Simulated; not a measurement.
## Strain response of LiPb

These are results of DFT PBEsol, scalar-relativistic, plane waves, PAW, not measurements. Settings: 420 eV cutoff, 14×14×14 k-mesh, Gaussian smearing of 0.10 eV, no spin polarisation.

Reference structure (relaxed):

```xyz
2
Lattice="3.5151 0.0000 0.0000 0.0000 3.5151 0.0000 0.0000 0.0000 3.5151" Properties=species:S:1:pos:R:3 pbc="T T T"
Li    1.7575    1.7575    1.7575
Pb    0.0000    0.0000    0.0000
```

Deformation: biaxial strain in the a-b plane, with the length and tilt of c and the atoms relaxed, all within the symmetry that the strain leaves. Energies are extrapolated to zero smearing.

Spin–orbit coupling is left out, which can shift energies with elements as heavy as these.

| strain (%) | ΔE (meV/atom) | a (Å) | b (Å) | c (Å) |
| --- | --- | --- | --- | --- |
| -4.5 | 15.9 | 3.357 | 3.357 | 3.732 |
| -3.0 | 7.6 | 3.410 | 3.410 | 3.617 |
| -1.5 | 1.6 | 3.462 | 3.462 | 3.553 |
| +0.0 | 0.0 | 3.515 | 3.515 | 3.515 |
| +1.5 | 2.0 | 3.568 | 3.568 | 3.472 |
| +3.0 | 7.8 | 3.621 | 3.621 | 3.434 |
| +4.5 | 16.7 | 3.673 | 3.673 | 3.397 |

Problem. What stiffness (1/V) d²E/dε² at zero strain does a cubic fit over all points give?

Solution. A cubic fit gives (1/V) d²E/dε² = 119 GPa at zero strain (twice the biaxial modulus).

Problem. How does the free axis c answer a small strain?

Solution. Between the innermost points its strain is -0.77 times the applied one.

Cost: 7 runs of about 4.2 core-minutes in all, on Arm Neoverse V1 (shared hosts).